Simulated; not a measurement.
Cu3SbS4 (started from an entry of an open crystallographic database) at its r2SCAN geometry, run at 2 levels of theory. (Simulation; spin polarisation is off.)

The r2SCAN input:
```yaml
crystal:
  lattice:
    - [-2.6848867031, 2.6848867031, 5.3732257437]
    - [2.6848867031, -2.6848867031, 5.3732257437]
    - [2.6848867031, 2.6848867031, -5.3732257437]
  atoms:
    - { symbol: Cu, position: [0.25, 0.75, 0.5] }
    - { symbol: Cu, position: [0.75, 0.25, 0.5] }
    - { symbol: Cu, position: [0.5, 0.5, 0.0] }
    - { symbol: Sb, position: [0.0, 0.0, 0.0] }
    - { symbol: S, position: [0.6069106975, 0.6069106975, 0.4769567662] }
    - { symbol: S, position: [0.3930893025, 0.8700460687, 0.0] }
    - { symbol: S, position: [0.1299539313, 0.1299539313, 0.5230432338] }
    - { symbol: S, position: [0.8700460687, 0.3930893025, 0.0] }
kpoints:
  mp_grid: { grid: [6, 6, 6] }
  band_path:
    path:
      - [0.0, 0.0, 0.0]
      - [0.0, 0.0, 0.5]
      - [0.25, 0.25, 0.25]
      - [0.0, 0.5, 0.0]
      - [0.5, 0.5, -0.5]
      - [0.3124197124, 0.6875802876, -0.3124197124]
      - [-0.3124197124, 0.3124197124, 0.3124197124]
      - [-0.1248394247, 0.1248394247, 0.5]
      - [0.5, 0.5, -0.1248394247]
    npoints: 1
hamiltonian:
  xc: r2scan
scf:
  occupations: { method: fermi_dirac, width: 0.02 }
  n_extra_bands: 6
output:
  forces: true
  stress: true
  eigenvalues: true
```

Main results, then, where recorded, the levels near the gap in eV from the Fermi energy (columns number the bands from 0), one row a point of the path (Γ, X, P, N, M, S, S₀, R, G):
```
Crystal: 8 atoms, lattice volume = 154.934 Å³
Symmetry: 8 space group operations
Space group: I-42m (ITA 121)
```
```
Basis set: ecut = 500 eV, 3907 PW (Γ)
k-points: 30 of 216 (time reversal used)
SCF 1 converged in 10 iterations: F = -30018.595537 eV  dr2 = 6.42e-8
Free energy (F): -30018.595537 eV
Internal energy: -30018.594670 eV  (E = F + TS)
E sigma→0 (E₀):  -30018.595104 eV
Entropy (-TS):   -0.000867 eV (-0.108 meV/atom)
Fermi energy:    8.800525 eV
--- Forces (eV/Å), atoms counted from 1 ---
  atom   1  Cu      0.00000      0.00000      0.00000
  atom   2  Cu      0.00000      0.00000      0.00000
  atom   3  Cu      0.00000      0.00000      0.00000
  atom   4  Sb      0.00000      0.00000      0.00000
  atom   5  S     -0.00100    -0.00100    -0.00187
  atom   6  S     -0.00100      0.00100      0.00187
  atom   7  S       0.00100      0.00100    -0.00187
  atom   8  S       0.00100    -0.00100      0.00187
--- Stress (GPa, compression-positive) ---
       -0.014015       0.000000       0.000000
        0.000000      -0.014015       0.000000
        0.000000       0.000000      -0.016768
  P = ⅓ Tr σ = -0.0149 GPa (-0.149 kbar)
```
```tsv
band_45	band_46	band_47	band_48	band_49	band_50
-0.183	0.039	0.043	0.043	1.533	2.867
-0.719	-0.485	-0.404	-0.156	2.346	2.470
-0.814	-0.730	-0.476	0.101	2.304	3.038
-1.221	-1.022	-0.698	0.886	2.424	2.727
-1.287	-0.979	-0.979	0.721	1.555	1.714
-1.411	-0.799	-0.574	0.793	1.978	2.572
-1.411	-0.799	-0.574	0.793	1.978	2.572
-0.885	-0.619	-0.609	0.147	2.464	2.718
-0.885	-0.619	-0.609	0.147	2.464	2.718
```

r2SCAN gives no gap: the lowest nominally empty band dips 0.20 eV below the top of the last filled one (its bottom at X, the top at Γ), so the cell is a metal or semimetal at this level.

Question: In the first input these blocks are replaced (the band path and keys that only write files left aside):
```yaml
kpoints:
  mp_grid: { grid: [4, 4, 4] }
hamiltonian:
  xc: hse06
```
What comes out?

Answer:
```
Basis set: ecut = 420 eV, 2977 PW (Γ)
k-points: 13 of 64 (time reversal used)
SCF 1 converged in 11 iterations: F = -29970.072152 eV  dr2 = 3.10e-10
Exchange kernel: α = 0.2500, screened, ω = 0.2079 Å⁻¹, Wigner–Seitz truncation, v(0) = 1046.4246 eV·Å³, q-mesh 4×4×4
SCF 2 stopped early in 10 iterations: F = -29973.824169 eV  dr2 = 3.34e-5
hybrid outer 1: dexx = +9.405e-2 eV, tail = 4.27e-4 eV
SCF 3 converged in 7 iterations: F = -29973.823597 eV  dr2 = 7.84e-10
hybrid outer 2: dexx = +5.686e-6 eV, tail = 2.08e-7 eV, Δε = 6.33e-3 eV, ΔF = 8.43e-3 eV/Å
SCF 4 converged in 3 iterations: F = -29973.823597 eV  dr2 = 8.00e-10
hybrid outer 3: dexx = +7.677e-9 eV, tail = 2.29e-9 eV, Δε = 2.82e-4 eV, ΔF = 1.53e-4 eV/Å
Free energy (F): -29973.823597 eV
Fermi energy:    8.484664 eV
--- Forces (eV/Å), atoms counted from 1 ---
  atom   1  Cu      0.00000      0.00000      0.00000
  atom   2  Cu      0.00000      0.00000      0.00000
  atom   3  Cu      0.00000      0.00000      0.00000
  atom   4  Sb      0.00000      0.00000      0.00000
  atom   5  S       0.40927      0.40927      0.37185
  atom   6  S       0.40927    -0.40927    -0.37185
  atom   7  S     -0.40927    -0.40927      0.37185
  atom   8  S     -0.40927      0.40927    -0.37185
--- Stress (GPa, compression-positive) ---
        0.347939       0.000000       0.000000
        0.000000       0.347939       0.000000
        0.000000       0.000000       0.344025
  P = ⅓ Tr σ = 0.3466 GPa (3.466 kbar)
```
```tsv
band_45	band_46	band_47	band_48	band_49	band_50
-0.236	-0.236	-0.231	0.219	1.956	3.414
-1.141	-0.886	-0.770	0.252	2.886	3.051
-1.227	-1.148	-0.881	0.486	2.838	3.608
-1.705	-1.471	-1.090	1.374	2.930	3.259
-1.758	-1.444	-1.444	1.125	2.025	2.146
-1.952	-1.201	-0.993	1.269	2.468	3.086
-1.952	-1.201	-0.993	1.269	2.468	3.086
-1.353	-1.021	-0.981	0.553	3.022	3.270
-1.353	-1.021	-0.981	0.553	3.022	3.270
```
HSE06 gives a direct gap of 0.45 eV at Γ. The lowest empty level at X lies only 33 meV higher, so the place of the conduction bottom isn't settled. The mean stress, +0.3 GPa, is small, and the program warns that its thresholds are loose for a hybrid's stress.

The hybrids run on coarser meshes, which limits their stresses and small splittings of levels.

Totals of different functionals can't be compared.

No spin-orbit coupling is included; it can move band edges with weight on the heavy atoms by tenths of an eV.

Timing: 5 timed runs behind this (inputs of 8 atoms) took 33 s to 2.8 min of wall time each (median 75 s), on 2 threads of AMD EPYC 7R13 (Zen 3), plus one NVIDIA H100 GPU for one of the runs. Among them: r2SCAN single point, 35 s on 2 threads; r2SCAN relaxation, 2.1 min on 2 threads; HSE06 single point, 2.8 min on one NVIDIA H100 GPU, with 2 threads. This isn't a like-for-like benchmark. The hosts were shared, so the times are rough. The program was a development build.
